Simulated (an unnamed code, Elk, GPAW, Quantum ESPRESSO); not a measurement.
The bulk modulus of CdTe

**What was measured.** The bulk modulus of CdTe (F-43m) is reported as 42 GPa (arxiv:2306.14539). The runs below try to reproduce it.

It takes space group F-43m (No. 216, cubic). Conventional cell: a = 6.410 Å, b = 6.410 Å, c = 6.410 Å, α = 90.00°, β = 90.00°, γ = 90.00°. Te (site symmetry -43m) has 4 Cd at 2.78 Å as nearest neighbours. Cd (site symmetry -43m) is surrounded by 4 Te at 2.78 Å.

```csv
rung,level,program and potentials,cutoff (eV),k mesh,smearing,core time,chip,bulk modulus (GPa),miss,notes
GGA + dispersion,revPBE+D4,"GPAW, the program's PAW data sets (release 1.2.1) made for this functional",600,6 × 6 × 6,fermi-dirac 0.05,-,AMD EPYC 9R45 Zen 5,39.9,-5.0 %,-
GGA + dispersion,PBE+D3(zero damping),"GPAW, GPAW PAW data sets (gpaw-data 1.2.1)",600,6 × 6 × 6,fermi-dirac 0.05,-,AMD EPYC 7R13 Zen 3,40.1,-4.5 %,-
GGA,SOGGA,"GPAW, PAW data sets generated for this functional",600,6 × 6 × 6,fermi-dirac 0.05,-,AMD EPYC 7R13 Zen 3,42.4,+1.0 %,-
LDA,LDA,"Quantum ESPRESSO, GBRV 1.5 LDA",612,7 × 7 × 7,fermi-dirac 0.05,-,Arm Neoverse V2,46.5,+10.7 %,-
GGA,PBEsol,"unnamed code, all-electron LAPW, scalar-relativistic",-,7 × 7 × 7,fermi-dirac 0.05,3.8 min,Intel Xeon Skylake/Cascade Lake,41.4,-1.4 %,-
LDA,LDA,"Elk, all-electron APW+lo, large basis",-,7 × 7 × 7,fermi-dirac 0.05,-,Intel Xeon Skylake/Cascade Lake,46.2,+10.0 %,-
```

Times are single runs on shared hosts, so they are rough; meshes, cutoffs and the tasks' sizes weigh on the time. Task: equation of state. All rows: no spin polarisation. Smearing widths are in eV. The cell comes from a database and isn't always the measured one. Meshes differ between rows, which moves values too. Meshes are those of the run's cell of 2 atoms unless a note names another. Misses use the values as printed. Runs on faulty files, with rough fits or with known faults for this quantity aren't shown. No row holds spin-orbit coupling.

By rung: LDA 46.2 to 46.5; GGA + dispersion 39.9 to 40.1; GGA 41.4 to 42.4 (GPa). Measured: 42 GPa (arxiv:2306.14539). Closest is SOGGA (+1.0 %). The runs are for a static lattice, while measurements hold temperature and zero-point motion.

The bulk modulus follows the functional's binding strength: all-electron LDA is 10.0 % too stiff, while SOGGA and PBEsol bracket the measured value. LDA overbinds, and the shorter equilibrium bonds it normally gives resist compression more strongly. Its two values, 46.5 and 46.2 GPa, come from pseudopotential and all-electron calculations, so the excess stiffness belongs to the functional rather than to the treatment of the core.

SOGGA and PBEsol weaken this overbinding through gradient corrections suited to the slowly varying densities of solids. PBE and revPBE usually leave such lattices too large and soft; the added dispersion attraction probably recovers part of the stiffness, though without uncorrected counterparts its share can't be determined. The small gap between SOGGA and PBEsol doesn't establish which functional is better for CdTe. Nor, without the fitted equilibrium volumes, can the effect of bond length be separated from differences in stiffness at fixed volume.

The version of Quantum ESPRESSO was 7.5.
